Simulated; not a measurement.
# InAs (P1): convergence with scf convergence dr2 threshold

Aim: find how far scf convergence dr2 threshold must go before the results for InAs settle, at PBE. This setting moves, with any that are tied to it; all else stays.

Everything below comes from runs of the program. Logs are shortened: lines on timing, memory, paths and dates and some standing lists are left out, and cuts for length are marked.

### 1 The cell of the first run

The typed cell holds 2 atoms: a = 4.268 Å, b = 4.268 Å, c = 4.268 Å, α = 60.00°, β = 60.00°, γ = 60.00°.

The cell isn't the ideal one: atoms moved at random, drawn with an rms of 0.05 Å.

### 2 With scf convergence dr2 threshold 0.01

input.yaml

```yaml
crystal:
  lattice:
    - [0.0, 3.018, 3.018]
    - [3.018, 0.0, 3.018]
    - [3.018, 3.018, 0.0]
  atoms:
    - { symbol: In, position: [0.006425, -0.004728, -0.004095] }
    - { symbol: As, position: [0.759253, 0.747064, 0.747187] }
hamiltonian:
  xc: pbe
  pseudopotentials: { kind: nc, accuracy: standard }
kpoints:
  mp_grid: { grid: [6, 6, 6] }
scf:
  occupations: { method: cold, width: 0.1 }
  convergence: { dr2_threshold: 0.01 }
output:
  forces: true
  stress: true
  eigenvalues: true
```

Potentials or basis: PseudoDojo standard (PBE files).

The run is started by

```bash
dft run input.yaml --threads 2 --pin off --max-ram 5632MiB --backend cpu --events-out ev --progress --plain --runs-dir out
```

It took 25 s on 2 threads of Intel Xeon at 2.50GHz (Skylake/Cascade Lake), shared host; peak memory 0.6 GiB.

Results:

| Item | Value |
| --- | --- |
| Free energy | -4694.8961 eV |
| Pressure | 4.5 GPa |
| Largest force | 0.166 eV/Å |
| Band gap on the k mesh | none (metal or under the smearing width) |

### 3 With scf convergence dr2 threshold 0.001

input.yaml, as its differences from that of step 2:

```diff
@@ -15,3 +15,3 @@
   occupations: { method: cold, width: 0.1 }
-  convergence: { dr2_threshold: 0.01 }
+  convergence: { dr2_threshold: 0.001 }
 output:
```

Potentials or basis: PseudoDojo standard (PBE files).

The run is started by

```bash
dft run input.yaml --threads 2 --pin off --max-ram 5632MiB --backend cpu --events-out ev --progress --plain --runs-dir out
```

It took 24 s on 2 threads of Intel Xeon at 2.50GHz (Skylake/Cascade Lake), shared host; peak memory 0.6 GiB.

Results:

| Quantity | Value |
| --- | --- |
| Free energy | -4694.8964 eV |
| Pressure | 4.5 GPa |
| Largest force | 0.166 eV/Å |
| Band gap on the k mesh | none (metal or under the smearing width) |

### 4 With scf convergence dr2 threshold 0.0001

input.yaml, as its differences from that of step 3:

```diff
@@ -15,3 +15,3 @@
   occupations: { method: cold, width: 0.1 }
-  convergence: { dr2_threshold: 0.001 }
+  convergence: { dr2_threshold: 0.0001 }
 output:
```

The run is started by

```bash
dft run input.yaml --threads 2 --pin off --max-ram 5632MiB --backend cpu --events-out ev --progress --plain --runs-dir out
```

Run time: 28 s. Hardware: 2 threads of Intel Xeon at 2.50GHz (Skylake/Cascade Lake), shared host; peak memory 0.6 GiB.

What came out:

- Free energy: -4694.8964 eV
- Pressure: 4.5 GPa
- Largest force: 0.167 eV/Å
- Band gap on the k mesh: none (metal or under the smearing width)

### 5 With scf convergence dr2 threshold 1e-05

input.yaml, as its differences from that of step 4:

```diff
@@ -15,3 +15,3 @@
   occupations: { method: cold, width: 0.1 }
-  convergence: { dr2_threshold: 0.0001 }
+  convergence: { dr2_threshold: 1.0e-05 }
 output:
```

The run is started by

```bash
dft run input.yaml --threads 2 --pin off --max-ram 5632MiB --backend cpu --events-out ev --progress --plain --runs-dir out
```

Wall time 29 s (2 threads of Intel Xeon at 2.50GHz (Skylake/Cascade Lake), shared host); peak memory 0.6 GiB.

Results:

```
Free energy            : -4694.8964 eV
Pressure               : 4.5 GPa
Largest force          : 0.167 eV/Å
Band gap on the k mesh : none (metal or under the smearing width)
```

### 6 With scf convergence dr2 threshold 1e-06

input.yaml, as its differences from that of step 5:

```diff
@@ -15,3 +15,3 @@
   occupations: { method: cold, width: 0.1 }
-  convergence: { dr2_threshold: 1.0e-05 }
+  convergence: { dr2_threshold: 1.0e-06 }
 output:
```

Potentials or basis: PseudoDojo standard (PBE files).

The run is started by

```bash
dft run input.yaml --threads 2 --pin off --max-ram 5632MiB --backend cpu --events-out ev --progress --plain --runs-dir out
```

Wall time 27 s (2 threads of Intel Xeon at 2.50GHz (Skylake/Cascade Lake), shared host); peak memory 0.6 GiB.

It converged, with:

```yaml
Free_energy: -4694.8964 eV
Pressure: 4.5 GPa
Largest_force: 0.166 eV/Å
Band_gap_on_the_k_mesh: none (metal or under the smearing width)
```

### 7 With scf convergence dr2 threshold 1e-07

input.yaml, as its differences from that of step 6:

```diff
@@ -15,3 +15,3 @@
   occupations: { method: cold, width: 0.1 }
-  convergence: { dr2_threshold: 1.0e-06 }
+  convergence: { dr2_threshold: 1.0e-07 }
 output:
```

The run is started by

```bash
dft run input.yaml --threads 2 --pin off --max-ram 5632MiB --backend cpu --events-out ev --progress --plain --runs-dir out
```

It took 26 s on 2 threads of Intel Xeon at 2.50GHz (Skylake/Cascade Lake), shared host; peak memory 0.59 GiB.

The run converged. Its results:

```yaml
Free_energy: -4694.8964 eV
Pressure: 4.5 GPa
Largest_force: 0.166 eV/Å
Band_gap_on_the_k_mesh: none (metal or under the smearing width)
```

### 8 With scf convergence dr2 threshold 1e-09

input.yaml, as its differences from that of step 7:

```diff
@@ -15,3 +15,3 @@
   occupations: { method: cold, width: 0.1 }
-  convergence: { dr2_threshold: 1.0e-07 }
+  convergence: { dr2_threshold: 1.0e-09 }
 output:
```

The run is started by

```bash
dft run input.yaml --threads 2 --pin off --max-ram 5632MiB --backend cpu --events-out ev --progress --plain --runs-dir out
```

Wall time 33 s (2 threads of Intel Xeon at 2.50GHz (Skylake/Cascade Lake), shared host); peak memory 0.59 GiB.

Results (log left out):

- Free energy: -4694.8964 eV
- Pressure: 4.5 GPa
- Largest force: 0.166 eV/Å
- Band gap on the k mesh: none (metal or under the smearing width)

### 9 With scf convergence dr2 threshold 1e-11

input.yaml, as its differences from that of step 8:

```diff
@@ -15,3 +15,3 @@
   occupations: { method: cold, width: 0.1 }
-  convergence: { dr2_threshold: 1.0e-09 }
+  convergence: { dr2_threshold: 1.0e-11 }
 output:
```

Potentials or basis: PseudoDojo standard (PBE files).

The run is started by

```bash
dft run input.yaml --threads 2 --pin off --max-ram 5632MiB --backend cpu --events-out ev --progress --plain --runs-dir out
```

Output:

```text
Warning: RAYON_NUM_THREADS=2 ignored (pool sized by the plan → 2); use --threads N
Engine: dft, x86_64-unknown-linux-gnu
Pseudopotentials: kind: nc
Pseudopotential: In, nc, valence charge 13, recommended cutoff 952.398519 eV (normal), In.nc.paw (PseudoDojo's, or run here from an input of PseudoDojo's; its table is named by hamiltonian.pseudopotentials.accuracy)
Pseudopotential: As, nc, valence charge 15, recommended cutoff 1142.878222 eV (normal), As.nc.paw (PseudoDojo's, or run here from an input of PseudoDojo's; its table is named by hamiltonian.pseudopotentials.accuracy)
Functional definition: PBE
  parameter kappa = 0.804
  parameter beta = 0.06672455060314922
  exchange = pbe_x(kappa = kappa, mu = beta*pi^2/3)
  correlation = pbe_c(beta = beta)
Crystal: 2 atoms, lattice volume = 54.978 Å³
Basis set: ecut = 1142.878222 eV, 4909 PW (Γ), exchange–correlation on 96×96×96 points (8 copies of the dense FFT grid, shifted against one another)
Bands: 18, of which v1, the nominal top of the filled ones, is band 14 counted from 1 (13 counted from 0)
Symmetry: 1 space group operations
Space group: P1 (ITA 1), of the structure as read, at distance tolerance 3.8e-5 Å
k-points: 112 of 216 (time reversal used)
Non-local potential: In, projectors of the file, l = 0: 2, l = 1: 2, l = 2: 2
Non-local potential: As, projectors of the file, l = 0: 2, l = 1: 2, l = 2: 2
Initial density: superposition of atomic densities (chi_scale 0.1, normalization cell, long waves kept (reshape's long-wave potential 0.00 eV rms))
Initial wavefunctions: pseudopotential atomic-orbital guess
Functional: x = pbe(κ = 0.804, μ = 0.2195149727645171), c = pbe(β = 0.06672455060314922)
SCF iter   1: F=—  HF=-4694.970974 eV  |F-HF|=—  |Δ(HF+E_count)|=         —  Δρ=2.98e-2  dr2=3.75e-1  ethr=3.10e-3  ⟨swp⟩=6.2  Hψ=10476  notcnv=0
preconditioner: auto → Kerker (q_TF=auto, 2.438 Å⁻¹)  [metal: Δε(μ)=1.010 eV  Ē_g=14.836 eV  σ=0.100 eV  W_gap=0.44  n_scr=14 (ndim 8)  ℏωp=21.2 eV  f_vac=0.007  D(μ)=0.18/eV (n_scr^D=0)]
SCF iter   2: F=—  HF=-4694.918795 eV  |F-HF|=—  |Δ(HF+E_count)|=   5.22e-2  S|Δr|=    0.00e0  Δρ=1.80e-2  dr2=1.70e-1  ethr=1.34e-3  ⟨swp⟩=1.3  Hψ=2951  notcnv=0
SCF iter   3: F=—  HF=-4694.892245 eV  |F-HF|=—  |Δ(HF+E_count)|=   2.66e-2  S|Δr|=    0.00e0  Δρ=3.95e-3  dr2=1.16e-2  ethr=6.08e-4  ⟨swp⟩=3.0  Hψ=3988  notcnv=0
SCF iter   4: F=—  HF=-4694.895156 eV  |F-HF|=—  |Δ(HF+E_count)|=   2.91e-3  S|Δr|=    0.00e0  Δρ=1.61e-3  dr2=1.44e-3  ethr=4.14e-5  ⟨swp⟩=3.0  Hψ=3030  notcnv=0
SCF iter   5: F=—  HF=-4694.896370 eV  |F-HF|=—  |Δ(HF+E_count)|=   1.21e-3  S|Δr|=    0.00e0  Δρ=7.06e-4  dr2=1.63e-4  ethr=5.16e-6  ⟨swp⟩=2.0  Hψ=3575  notcnv=0
SCF iter   6: F=—  HF=-4694.896506 eV  |F-HF|=—  |Δ(HF+E_count)|=   1.36e-4  S|Δr|=    0.00e0  Δρ=7.88e-5  dr2=2.10e-6  ethr=5.82e-7  ⟨swp⟩=2.0  Hψ=3585  notcnv=0
SCF iter   7: F=—  HF=-4694.896409 eV  |F-HF|=—  |Δ(HF+E_count)|=   9.73e-5  S|Δr|=    0.00e0  Δρ=2.40e-5  dr2=1.74e-7  ethr=7.50e-9  ⟨swp⟩=4.3  Hψ=4870  notcnv=0
SCF iter   8: F=—  HF=-4694.896409 eV  |F-HF|=—  |Δ(HF+E_count)|=   6.33e-7  S|Δr|=    0.00e0  Δρ=4.93e-6  dr2=1.99e-8  ethr=6.23e-10  ⟨swp⟩=2.3  Hψ=3372  notcnv=0
SCF iter   9: F=—  HF=-4694.896409 eV  |F-HF|=—  |Δ(HF+E_count)|=   4.16e-8  S|Δr|=    0.00e0  Δρ=2.06e-6  dr2=4.55e-9  ethr=7.09e-11  ⟨swp⟩=3.1  Hψ=3733  notcnv=0
SCF iter  10: F=—  HF=-4694.896409 eV  |F-HF|=—  |Δ(HF+E_count)|=   6.77e-9  S|Δr|=    0.00e0  Δρ=7.83e-7  dr2=3.61e-10  ethr=1.63e-11  ⟨swp⟩=2.1  Hψ=2538  notcnv=0
SCF iter  11: F=—  HF=-4694.896409 eV  |F-HF|=—  |Δ(HF+E_count)|=  5.52e-10  S|Δr|=    0.00e0  Δρ=2.95e-7  dr2=3.06e-11  ethr=1.29e-12  ⟨swp⟩=2.3  Hψ=3659  notcnv=0
SCF iter  12: F=-4694.896409 eV  HF=-4694.896409 eV  |F-HF|=9.09e-13  |Δ(HF+E_count)|=  4.09e-11  S|Δr|=    0.00e0  Δρ=5.81e-8  dr2=1.09e-12  ethr=1.00e-12  ⟨swp⟩=10.9  Hψ=14213  notcnv=0
SCF 1 converged in 12 iterations: F = -4694.896409 eV  dr2 = 1.09e-12
SCF converged after 12 iterations
Stability not checked: this state was not tested for a lower state beside it, because cold or Methfessel-Paxton smearing, or corrected tetrahedra, fill the levels in a way that the test cannot read (fill_not_monotonic; see scf.lower_state_search)
Free energy (F): -4694.896409 eV
Harris-Foulkes:  -4694.896409 eV  (|F-HF|=9.09e-13)
Internal energy: -4694.896240 eV  (E = F + TS)
E sigma→0 (E₀):  -4694.896353 eV
Entropy (-TS):   -0.000170 eV (-0.085 meV/atom)
Fermi energy:    8.215058 eV
Step filling:    the computed levels leave a gap of 0.0102 eV = 0.1 smearing widths at the electron count; against every level under it full and every level over it empty, smearing changes F+E_penalty+E_count by -0.174 meV and its σ→0 estimate by -0.117 meV
--- Per-component energies (eV) ---
  E_band       = -303.970537
  E_kinetic    = 3213.003221
  E_local      = -3785.167469  (includes V_loc(G=0)·N_el)
  E_nonlocal   = -1825.400156
  E_hartree    = 1423.107877
  E_xc         = -1192.687803
  E_vxc        = -752.621900  (∫ρ·V_xc dr)
  E_ewald      = -2527.751910
  E_smearing   = -0.000170  (= −TS)
  E_closure    = 0.000000  (closes the sum)
  Σ components = -4694.896409   (vs F -4694.896409, Δ=0.00e0)
--- Forces (eV/Å), atoms counted from 1 ---
  atom   1  In     0.07576793     0.09881918     0.11033371
  atom   2  As    -0.07576808    -0.09881928    -0.11033378
  max |Σ_I F_I| component: 1.56e-7 eV/Å
--- Stress (GPa, compression-positive) ---
        4.459447       0.393066       0.351467
        0.393066       4.457123       0.267879
        0.351467       0.267879       4.455733
  P = ⅓ Tr σ = 4.4574 GPa (44.574 kbar)
--- Band table (eV; the first three rows and the last of 112) ---
  k-point 0: bands = ["-26.8675", "-26.8646", "-26.8641", "-26.8565", "-26.8564", "-6.2828", "-6.2731", "-6.2716", "-6.1503", "-6.1503", "-3.7204", "8.0062", "8.1323", "8.1960", "8.2062", "12.0753", "12.0827", "12.1320"]
  k-point 1: bands = ["-26.8674", "-26.8646", "-26.8640", "-26.8564", "-26.8564", "-6.3089", "-6.2704", "-6.2624", "-6.1505", "-6.1500", "-3.4371", "5.6788", "7.8253", "7.8935", "9.4399", "12.5015", "12.5103", "12.5903"]
  k-point 2: bands = ["-26.8673", "-26.8646", "-26.8639", "-26.8564", "-26.8563", "-6.3701", "-6.2535", "-6.2477", "-6.1471", "-6.1453", "-2.7320", "3.4359", "7.3417", "7.4186", "9.2938", "12.8447", "12.9617", "14.3618"]
  k-point 111: bands = ["-26.8675", "-26.8643", "-26.8637", "-26.8564", "-26.8563", "-6.4041", "-6.2389", "-6.2382", "-6.1434", "-6.1430", "-2.2249", "2.3272", "7.1787", "7.1919", "9.1880", "12.8746", "12.8955", "15.0846"]
```

Run time: 38 s. Hardware: 2 threads of Intel Xeon at 2.50GHz (Skylake/Cascade Lake), shared host; peak memory 0.59 GiB.

Results:

```
Free energy            : -4694.8964 eV
Pressure               : 4.5 GPa
Largest force          : 0.166 eV/Å
Band gap on the k mesh : none (metal or under the smearing width)
```

### 10 The series at a glance

```tsv
scf convergence dr2 threshold	energy less the tightest run, at zero smearing (meV/atom)	pressure (GPa)	SCF cycles	CPU time (s)	peak memory (GiB)
0.01	0.18	4.51	4	49	0.6
0.001	0.00	4.46	6	47	0.6
0.0001	0.00	4.46	7	55	0.6
1e-05	0.00	4.46	7	56	0.6
1e-06	0.00	4.46	7	52	0.6
1e-07	0.00	4.46	8	52	0.59
1e-09	0.00	4.46	10	64	0.59
1e-11	0.00	4.46	12	72	0.59
```

Against the tightest run, the energy stays within 1 meV/atom from 0.01 on; the pressure stays within 0.1 GPa from 0.01 on. The tightest run that finished is the yardstick and may itself not be fully converged.
